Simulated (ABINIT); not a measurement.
TaN: equation of state with AM05

Crystal: TaN.

```
Ta N
1.0
     0.00000    2.21132    2.21132
     2.21132    0.00000    2.21132
     2.21132    2.21132    0.00000
Ta N
1 1
Cartesian
  2.2113 2.2113 2.2113
  0.0000 0.0000 0.0000
```

The cell comes from a database or a generator and needn't be the stable form of this composition.

```json
{
  "Program": "ABINIT 10.8.3 (patched build)",
  "Task": "equation of state",
  "Functional": "AM05",
  "Potentials or basis": "JTH PAW PBE v2.0",
  "Cutoff": "680 eV",
  "k mesh": "10 × 10 × 10",
  "Occupations": "fermi-dirac, width 0.05 eV",
  "Spin": "no spin polarisation",
  "Fine-grid cutoff": "1278.94 eV",
  "Exchange and correlation inside the PAW spheres": "full angular mesh (pawxcdev 0, this build's default; the released program takes 1)"
}
```

```yaml
Equilibrium_volume: 10.43 Å³/atom
Bulk_modulus: 361 GPa
Pressure_derivative_of_the_bulk_modulus: 4.5
```

Energy against volume, from the lowest point:
| volume (Å³/atom) | energy (meV/atom) |
| --- | --- |
| 10.164 | 7.51 |
| 10.381 | 0.00 |
| 10.597 | 2.76 |
| 10.813 | 14.83 |
| 11.030 | 35.17 |
| 11.246 | 62.86 |
| 11.462 | 97.10 |

Run time: 2.3 min on 1 thread of Arm Neoverse V2, on a shared host, peak memory 0.15 GiB.

Caveat: the cutoff is too short for stress, so the log's stress isn't used; pressures at fixed basis lie under the slope of the energies; the PAW data sets were made with another functional, which shifts forces and pressure a little. Spin-orbit coupling is left out, which matters for the levels of Ta.
